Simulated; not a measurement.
**Random displacements in Si**

These are results of an electronic-structure code, DFT PBE, scalar-relativistic, plane waves, PAW, not measurements. Settings: plane waves to 420 eV, k-mesh 6×6×6 (Γ-centred), Gaussian smearing 0.05 eV. No spin polarisation. Energies are free energies at this smearing, counted from the undisturbed cell; pressure is positive in compression.

Reference structure (relaxed at this level):

```yaml
crystal:
  lattice:
    - [5.46976, 0.00000, 0.00000]
    - [0.00000, -5.46976, 0.00000]
    - [0.00000, 0.00000, -5.46976]
  atoms:
    - { symbol: Si, position: [0.50000, 0.00000, 0.00000] }
    - { symbol: Si, position: [0.00000, 0.50000, 0.00000] }
    - { symbol: Si, position: [0.00000, 0.00000, 0.50000] }
    - { symbol: Si, position: [0.50000, 0.50000, 0.50000] }
    - { symbol: Si, position: [0.75000, 0.75000, 0.75000] }
    - { symbol: Si, position: [0.25000, 0.25000, 0.75000] }
    - { symbol: Si, position: [0.25000, 0.75000, 0.25000] }
    - { symbol: Si, position: [0.75000, 0.25000, 0.25000] }
```

The atoms are displaced (Å, in the unstrained cell):

| atom | ux | uy | uz |
| --- | --- | --- | --- |
| Si1 | -0.067 | -0.293 | 0.242 |
| Si2 | -0.010 | 0.220 | -0.044 |
| Si3 | 0.024 | -0.231 | -0.181 |
| Si4 | 0.055 | -0.016 | -0.047 |
| Si5 | -0.264 | 0.063 | 0.028 |
| Si6 | 0.197 | 0.127 | -0.103 |
| Si7 | -0.029 | 0.099 | -0.119 |
| Si8 | 0.094 | 0.031 | 0.224 |

Strain (Voigt, engineering shear): (-0.0045, -0.0754, -0.0064, 0.0856, -0.0286, -0.0919).

Q: What are the energy change, the stress and the forces?

A: ΔE = 1143.3 meV/atom; stress (xx, yy, zz, yz, xz, xy; compression positive) (26.90, 20.31, 22.56, -20.05, -15.30, 15.51) GPa.
```csv
atom,Fx (eV/Å),Fy,Fz
Si1,15.69,13.34,-16.99
Si2,3.57,-5.12,2.79
Si3,-0.55,2.33,0.64
Si4,0.80,1.88,1.24
Si5,3.20,-1.05,-0.80
Si6,-16.70,-12.08,15.18
Si7,-1.79,-2.04,1.88
Si8,-4.23,2.74,-3.93
```

Cost: 1 run of about 0.53 core-minutes, on Arm Neoverse V2 (shared hosts).